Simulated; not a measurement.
The system is MnIr.

```
CELL_PARAMETERS angstrom
2.72590 0.00000 0.00000
0.00000 2.72590 0.00000
0.00000 0.00000 3.64300
ATOMIC_POSITIONS crystal
Ir 0.00000 0.00000 0.00000
Mn 0.50000 0.50000 0.50000
```

Base run:

```yaml
Program: an electronic-structure code
Functional: PBEsol
Potentials_or_basis: built-in PAW
Cutoff: "420 eV (not typed: the program's choice for these potentials)"
k_mesh: 10 × 10 × 7
Occupations: fermi-dirac, width 0.05 eV
Spin: no spin polarisation
```

Its results: band gap on the k mesh none (metal or under the smearing width); pressure -26.8 GPa.

Problem. The run is repeated on the same cell with these changes: spin from no spin polarisation to collinear spin, ferromagnetic start. What comes out?

Solution. Band gap on the k mesh none (metal or under the smearing width); pressure -20.2 GPa; net moment 1.56 μB per cell; site moments Ir -0.13; Mn +1.69 μB.

Caveats: the PAW data sets come from PBE, with cores solved anew for the run's functional, which leaves a small shift of forces and pressure; the moment fell far below its start of 5.5 μB, so a state of higher moment may lie lower in energy (some runs); the starting moments weren't kept (some runs).

Of two timed runs behind this (PBEsol single point; inputs of 2 atoms), the shorter took 2.7 s of wall time and the longer 12 s, on 2 threads of AMD EPYC 7R43 (Zen 3). Launch command: `dft run input.yaml --threads 2 --pin off --max-ram 5632MiB --backend cpu --events-out ev --progress --plain --runs-dir out`. The hosts were shared with other jobs. The program was a development build.
